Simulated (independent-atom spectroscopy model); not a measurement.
Peak areas are calculated for a homogeneous solid (computed cross sections, dipole angular factors, TPP-2M paths, tabulated binding energies of the elements, no chemical shifts). The TPP-2M gap parameter is set to 0, which shortens the paths if the solid is an insulator. Listed are full shells bound by more than 14 eV, with kinetic energy above 150 eV and area above 1 % of the strongest (a doublet is listed only if both partners pass the cuts on binding and kinetic energy, and then whole if its stronger partner passes 1 %); Auger lines and the 2s levels of N, O and F are left out, and shallow levels are bands in real solids. Conditions: photon energy 1253.6 eV, 45° between source and analyser; density 8.043 g/cm³.

Question: Every element of the compound shows at least one peak. Which elements are present, and in what ratio?

| binding energy (eV) | relative intensity |
| --- | --- |
| 16.9 | 13.3 |
| 17.7 | 9.2 |
| 58.9 | 2.3 |
| 59.9 | 1.2 |
| 73.5 | 19.4 |
| 101.0 | 1.2 |
| 109.0 | 12.5 |
| 122.9 | 5.3 |
| 206.5 | 4.3 |
| 223.2 | 2.0 |
| 291.0 | 1.6 |
| 443.9 | 100.0 |
| 451.4 | 68.4 |
| 665.3 | 43.1 |
| 703.2 | 19.8 |
| 778.1 | 12.0 |
| 793.2 | 6.1 |
| 827.2 | 11.2 |
| 883.8 | 26.3 |
| 902.4 | 17.6 |
| 925.1 | 2.9 |

In this model the signal per atom, relative to the largest, is 0.761 for the peak at 443.9, 0.457 for the peak at 778.1, 1.00 for the peak at 883.8.

Answer: CeIn₅Co. Assignments: 16.9 In 4d5/2, 17.7 In 4d3/2, 58.9 Co 3p3/2, 59.9 Co 3p1/2, 73.5 In 4p, 101.0 Co 3s, 109.0 Ce 4d, 122.9 In 4s, 206.5 Ce 4p3/2, 223.2 Ce 4p1/2, 291.0 Ce 4s, 443.9 In 3d5/2, 451.4 In 3d3/2, 665.3 In 3p3/2, 703.2 In 3p1/2, 778.1 Co 2p3/2, 793.2 Co 2p1/2, 827.2 In 3s, 883.8 Ce 3d5/2, 902.4 Ce 3d3/2, 925.1 Co 2s. Intensity over signal per atom gives In 100.0/0.761 ≈ 130, Co 12.0/0.457 ≈ 26, Ce 26.3/1.00 ≈ 26, in the ratio 5 : 1 : 1.
